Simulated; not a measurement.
**BN under changes of volume**

One of the cells (5.969 Å³/atom); the others are scaled copies at fixed shape and fractional positions:

```xyz
4
Lattice="2.5539 0.0000 0.0000 -1.2770 2.2118 0.0000 0.0000 0.0000 4.2269" Properties=species:S:1:pos:R:3 pbc="T T T"
N     0.0000    1.4745    0.5295
N     1.2770    0.7373    2.6430
B     0.0000    1.4745    2.1123
B     1.2770    0.7373    4.2257
```

Measurements of this composition are mostly on another form, of space group No. 194.

| Quantity | Value |
| --- | --- |
| Program | unnamed code |
| Functional | r2SCAN |
| Potentials or basis | all-electron LAPW, scalar-relativistic |
| Cutoff | 409 eV (chosen from the basis error) |
| Basis error allowed | 0.002 eV/atom |
| k mesh | 12 × 12 × 6 |
| Occupations | fermi-dirac, width 0.05 eV |
| Spin | no spin polarisation |

```csv
volume (Å³/atom),energy over the lowest point (meV/atom),pressure (GPa),gap on the mesh (eV),largest force (eV/Å)
5.611,?,?,?,?
5.730,5.50,11.8,5.68,0.008
5.850,0.00,3.2,5.71,0.009
5.969,0.63,-4.7,5.74,0.025
6.088,6.81,-11.8,5.76,0.039
6.208,18.08,-18.3,5.78,0.053
6.327,33.94,-24.2,5.80,0.066
```

Question: What does the run at 5.611 Å³/atom give?

Answer: Energy over the lowest point 17.72 meV/atom; pressure 21.2 GPa; gap on the mesh 5.65 eV; largest force 0.025 eV/Å.

Worked out: A Birch-Murnaghan fit of order 3 (a polynomial in V^(-2/3)) to the other rows has its minimum at 5.90 Å³/atom with B0 = V·E''(V) = 389 GPa and B' = 3.5 at fixed shape and positions, which overstates the stiffness. It gives 17.61 meV/atom at 5.611 Å³/atom, against the run's 17.72, and -dE/dV = 21.1 GPa, against 21.2. A straight line through the other rows of the gap, of slope 1.2 eV per unit of ln V, extrapolates to 5.66 eV, against the run's 5.65.

Energies are extrapolated to zero smearing.

A mesh can miss the band edges.

Timing: 7 timed runs behind this (r2SCAN single point; inputs of 4 atoms) took 13 to 14 s of wall time each (median 14 s), on 2 threads of Arm Neoverse V1. Launch command: `dft run input.yaml --threads 2 --pin off --max-ram 8192MiB --backend cpu --events-out ev --progress --plain --runs-dir out`. The hosts were shared, and the program was a development build.
